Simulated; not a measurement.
MnPt (P4/mmm): the volume from the results

```yaml
crystal:
  lattice:
    - [2.83000, 0.00000, 0.00000]
    - [0.00000, 2.83000, 0.00000]
    - [0.00000, 0.00000, 3.66000]
  atoms:
    - { symbol: Mn, position: [0.00000, 0.00000, 0.00000] }
    - { symbol: Pt, position: [0.50000, 0.50000, 0.50000] }
```

The reference geometry is a structure as deposited in COD; nothing is relaxed.

Functional, mesh and filling: PBE, 12×12×9 k mesh, Fermi–Dirac smearing of 0.05 eV. PAW means the program on its default frozen-core files. Site moments are integrated in spheres about the atoms. Start moments (μB): Mn1 4.

The cell is scaled evenly, and every run starts from the same moments. Some of the runs:

```
V/V₀  cell moment (μB)  largest site moment (μB)  F − F(V₀) (meV/atom)
 0.8              1.96                      1.76                   468
0.92              3.85                      3.42                    92
1.25              4.57                      4.18                   238
```

Another run of the series gave cell moment (μB) = 4.40, largest site moment (μB) = 3.96, F − F(V₀) (meV/atom) = 27. At which V/V₀ was it made?
A. 0.74
B. 1.1
C. 0.86
D. 1.04
E. 0.66
F. 0.96

B. V/V₀ = 1.1.

Another run of the series gave cell moment (μB) = 1.50, largest site moment (μB) = 1.33, F − F(V₀) (meV/atom) = 858. At which V/V₀ was it made?
A. 1.1
B. 1.04
C. 0.96
D. 0.74
E. 0.66
F. 0.86

D. V/V₀ = 0.74.

The whole series:

```
V/V₀  cell moment (μB)  largest site moment (μB)  F − F(V₀) (meV/atom)
0.66              0.00                      0.00                  1793
0.74              1.50                      1.33                   858
 0.8              1.96                      1.76                   468
0.86              3.21                      2.88                   249
0.92              3.85                      3.42                    92
0.96              4.07                      3.61                    31
   1              4.23                      3.76                     0
1.04              4.32                      3.85                    -5
 1.1              4.40                      3.96                    27
1.25              4.57                      4.18                   238
```

Under strong compression frozen cores are worth checking against an all-electron run. Spin–orbit coupling is left out although heavy atoms are present. None of this fixes the real material's magnetic order: only patterns that fit the cell were computed, at zero temperature, with a functional that can overstate moments.

Cost: 10 timed runs behind this (inputs of 2 atoms) took 11 to 43 s of wall time each (median 13 s), on one thread of Arm Neoverse V2. Launch command: `dft run input.yaml --threads 1 --pin off --max-ram 3072MiB --backend cpu --events-out ev --progress --plain --runs-dir out`. The hosts were shared, so the times are rough. The program was a development build.
